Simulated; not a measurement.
# TiPbO3, a database entry at a rescaled volume

```yaml
crystal:
  lattice:
    - [3.94035, 0.00000, 4.19370]
    - [0.00000, 3.94035, 0.00000]
    - [3.94035, 0.00000, -4.19370]
  atoms:
    - { symbol: Pb, position: [0.00000, 0.00000, 0.00000] }
    - { symbol: Pb, position: [0.50000, 0.00000, 0.50000] }
    - { symbol: Ti, position: [0.01910, 0.50000, 0.48090] }
    - { symbol: Ti, position: [0.51910, 0.50000, 0.98090] }
    - { symbol: O, position: [0.30650, 0.50000, 0.19350] }
    - { symbol: O, position: [0.80650, 0.50000, 0.69350] }
    - { symbol: O, position: [0.05750, 0.00000, 0.44250] }
    - { symbol: O, position: [0.55750, 0.00000, 0.94250] }
    - { symbol: O, position: [0.30750, 0.50000, 0.69250] }
    - { symbol: O, position: [0.80750, 0.50000, 0.19250] }
```

Level: PBE, with U_eff = 6.57 eV on Ti d, U_eff = 5.55 eV on O p (all-electron-ortho-atomic projectors), no spin polarisation; 420 eV; 5×7×5 Γ-centred mesh; gaussian occupations (width 0.1573 eV); the program, fixed geometry.

Task: Which orbitals make up the band edges?

Result: Within 0.7 eV of the edges, the states project mainly on O p (61 %) and Pb s (31 %) below the gap and on Ti d (87 %) above it.

Task: Metal or insulator? Give the gap.

Result: The gap is 3.17 eV, direct at the points sampled. A semilocal functional usually gives too small a gap.

Task: What does the stress say?

Result: The pressure is 2.4 GPa (compression positive), so with the atoms held at these fractions the cell would first expand; the forces are large, so a full relaxation may end otherwise. The principal stresses 1.3, 1.3, 4.6 GPa differ, so its shape would change too.

Task: Where is the largest force?

Result: The largest is on Ti4 (and as large on other atoms): 0.94 eV/Å, components (0.00, 0.00, 0.94). It makes 180° with the line to a nearest neighbour, O5 at 1.78 Å, pointing away from it.

Origin: a database entry at a rescaled volume. Caveats: no spin-orbit coupling, which can shift this gap by tenths of an eV; wide smearing.

Run time: the run behind this (10 atoms in its input) took 29 s of wall time on one thread (processor not recorded). The program was a development build.
